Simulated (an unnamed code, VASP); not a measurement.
# PbO in two plane-wave programs, part 2 of 2

Wanted: the spread between two codes on one cell, functional and k mesh. The cell is taken from a series of runs on this material, whose earlier steps may have relaxed, scaled, displaced or heated it; both programs get it as it stands.

VASP 6.6.1 and the unnamed code.

So far: Starting point; the unnamed code: single point, HSE06; VASP: single point, HSE06.

### 3. VASP: single point, HSE06 (continued)

Level of this step: HSE06; plane waves and PAW (Pb_d, O) (VASP).

Numbers of over 12 decimals in the logs are rounded to 6 here.

Parts of OUTCAR (step 3):

```text
ion  position               nearest neighbor table
   1  0.752  0.474  0.353-   7 2.25   6 2.26   5 2.26   4 3.76   4 3.76   3 3.80   3 3.80   2 3.92
                             2 3.92
   2  0.752  0.974  0.647-   8 2.25   5 2.26   6 2.26   3 3.76   3 3.76   4 3.80   4 3.80   1 3.92
                             1 3.92
   3  0.252  0.526  0.647-   6 2.25   7 2.26   8 2.26   2 3.76   2 3.76   1 3.80   1 3.80   4 3.92
                             4 3.92
   4  0.252  0.026  0.353-   5 2.25   8 2.26   7 2.26   1 3.76   1 3.76   2 3.80   2 3.80   3 3.92
                             3 3.92
   5  0.867  0.116  0.423-   4 2.25   2 2.26   1 2.26
   6  0.867  0.616  0.577-   3 2.25   1 2.26   2 2.26
   7  0.367  0.384  0.423-   1 2.25   3 2.26   4 2.26
   8  0.367  0.884  0.577-   2 2.25   4 2.26   3 2.26

  LATTYP: Found a simple orthorhombic cell.
 ALAT       =     5.4517000000
 B/A-ratio  =     1.0621989471
 C/A-ratio  =     1.6426289047

 Subroutine GETGRP returns: Found  4 space group operations
 (whereof  1 operations were pure point group operations)

The static configuration has the point symmetry C_1 .
 The point group associated with its full space group is C_2v.

 Found      8 irreducible k-points:

   k-points           NKPTS =      8   k-points in BZ     NKDIM =      8   number of bands    NBANDS=     49

   dimension x,y,z NGX =    42 NGY =   48 NGZ =   70
   dimension x,y,z NGXF=    84 NGYF=   96 NGZF=  140

   ENCUT  =  520.0 eV  38.22 Ry    6.18 a.u.  10.14 10.77 16.65*2*pi/ulx,y,z

   NELECT =      80.0000    total number of electrons

 k-points in reciprocal lattice and weights: Automatic mesh
   0.00000000  0.00000000  0.00000000       0.125
   0.50000000  0.00000000  0.00000000       0.125
   0.00000000  0.50000000  0.00000000       0.125
   0.50000000  0.50000000  0.00000000       0.125
   0.00000000  0.00000000  0.50000000       0.125
   0.50000000  0.00000000  0.50000000       0.125
   0.00000000  0.50000000  0.50000000       0.125
   0.50000000  0.50000000  0.50000000       0.125

  exchange ACFDT corr.  =         0.00000000  see jH, gK, PRB 81, 115126

 average (electrostatic) potential at core
       1 -89.6558       2 -89.6558       3 -89.6558       4 -89.6558       5 -67.0614
       6 -67.0615       7 -67.0614       8 -67.0614

 E-fermi :  -0.2606

 k-point     1 :       0.0000    0.0000    0.0000
  band No.  band energies     occupation
    ...
     36      -2.1137      2.00000
     37      -1.3735      2.00000
     38      -0.9642      2.00000
     39      -0.5511      2.00000
     40      -0.3548      2.00000
     41       3.4990      0.00000
     42       4.1056      0.00000
     43       4.8160      0.00000
     44       5.0416      0.00000
     45       5.2282      0.00000
    ...

 k-point     2 :       0.5000    0.0000    0.0000
  band No.  band energies     occupation
    ...
     36      -1.9824      2.00000
     37      -1.4902      2.00000
     38      -1.4902      2.00000
     39      -0.6636      2.00000
     40      -0.6636      2.00000
     41       4.3266      0.00000
     42       4.3266      0.00000
     43       4.7781      0.00000
     44       4.7781      0.00000
     45       5.0094      0.00000
    ...

 k-point     3 :       0.0000    0.5000    0.0000
  band No.  band energies     occupation
    ...
     36      -1.6711      2.00000
     37      -1.2884      2.00000
     38      -1.2884      2.00000
     39      -0.7471      2.00000
     40      -0.7471      2.00000
     41       4.4587      0.00000
     42       4.4587      0.00000
     43       4.8324      0.00000
     44       4.8324      0.00000
     45       5.1294      0.00000
    ...

  Total       -3.7566730     -3.5285361     -3.9584271      0.0000000      0.0000000      0.0000000
  in kB      -21.2898597    -19.9969598    -22.4332431      0.0000000      0.0000000      0.0000000
  external PRESSURE =     -21.2400209 kB  Pullay stress =       0.0000000 kB

  energy-cutoff  :      520.00
  volume of cell :      282.71
      direct lattice vectors                 reciprocal lattice vectors
     0.000000000  0.000000000  5.451700000     0.000000000  0.000000000  0.183429022
     5.790790000  0.000000000  0.000000000     0.172688010  0.000000000  0.000000000
     0.000000000  8.955120000  0.000000000     0.000000000  0.111667962  0.000000000

 POSITION                                       TOTAL-FORCE (eV/Angst)
 -----------------------------------------------------------------------------------
      2.74530      3.15926      4.10232        -0.225885      0.539932     -0.060606
      5.64070      5.79586      4.10232        -0.225885     -0.539932     -0.060606
      3.04549      5.79586      1.37647         0.225885     -0.539932     -0.060606
      0.15009      3.15926      1.37647         0.225885      0.539932     -0.060606
      0.66980      3.78961      4.72690         0.076275      0.188319      0.060606
      3.56520      5.16551      4.72690         0.076275     -0.188319      0.060606
      2.22559      3.78961      2.00105        -0.076275      0.188319      0.060606
      5.12099      5.16551      2.00105        -0.076275     -0.188319      0.060606
 -----------------------------------------------------------------------------------
    total drift:                                0.000081     -0.000002      0.004722

  FREE ENERGIE OF THE ION-ELECTRON SYSTEM (eV)
  ---------------------------------------------------
  free  energy   TOTEN  =       -52.8161330616 eV

  energy  without entropy=      -52.8161330616  energy(sigma->0) =      -52.81613306

 total charge
# of ion       s       p       d       tot
------------------------------------------
    1        1.406   0.600   9.875  11.881
    2        1.406   0.600   9.875  11.881
    3        1.406   0.600   9.875  11.881
    4        1.406   0.600   9.875  11.881
    5        1.575   3.407   0.000   4.982
    6        1.575   3.407   0.000   4.982
    7        1.575   3.407   0.000   4.982
    8        1.575   3.407   0.000   4.982
--------------------------------------------------
tot         11.926  16.027  39.499  67.452

[... 3 further parts left out ...]
```

The k-mesh is coarse for exact exchange; levels may shift by about 0.1 eV on a finer one.

### 4. Side by side

Known differences besides the potentials themselves: exact exchange at q = 0 is treated differently, which shows on coarse meshes; VASP keeps PBE cores, the unnamed code makes them for the functional; fixed occupations in the unnamed code, narrow Gaussian smearing in VASP; the data sets hold 112 valence electrons in the unnamed code (on PAW files that the input asks for by source) and 80 in VASP; the cutoff is 930 eV in the unnamed code and 520 eV in VASP; VASP takes a coarser grid for exact exchange (PRECFOCK = Fast). Total energies have different zeros and are not compared.

The two programs side by side:

| quantity | unnamed code | VASP | difference |
| --- | --- | --- | --- |
| gap on the k mesh (eV) | 3.862 | 3.854 | +0.009 |

A gap on the mesh is an upper bound, since the band edges may lie between its points; neither run holds spin-orbit coupling, which can move the band edges of a compound of Pb.

### 5. Results

- difference in gap on the k mesh (single point, HSE06): 0.0086 eV

What this shows: The difference in gap on the k mesh is 0.0086 eV (single point, HSE06), within the 0.08 eV picked in this series as the mark of a large difference. The data sets hold unlike numbers of valence electrons (112 in the unnamed code and 80 in VASP), so part of the differences may come from the potentials. Such differences can come from data sets, numerical settings and the points named under the comparisons, not from the functional's error against experiment.

Measured cost of the runs behind these results (SCF, HSE06, PbO, 8 atoms, k-mesh 2×2×2), on shared hosts:

| program | cutoff | hardware | wall time |
| --- | --- | --- | --- |
| VASP | 520 eV | 8 MPI ranks of Intel Xeon Platinum 8259CL at 2.50GHz (Skylake/Cascade Lake) | not given |
| unnamed code | 930 eV | 8 threads of Arm Neoverse V1 | 2.8 min |

[Lines on the potential files, build, host, timing and source positions are cut from VASP's logs without a mark.]

[Logs are printed without paths, hosts, clocks, repeated set-up lines and the standing remarks that a program may print on its own settings, such as how far it seeks lower states.]

[Hosts, paths, dates, database ids (printed as entryN), source tags and the programs' standing remarks are cut or masked in the printed files.]

[VASP runs that did not converge can be left out without a line of their own.]
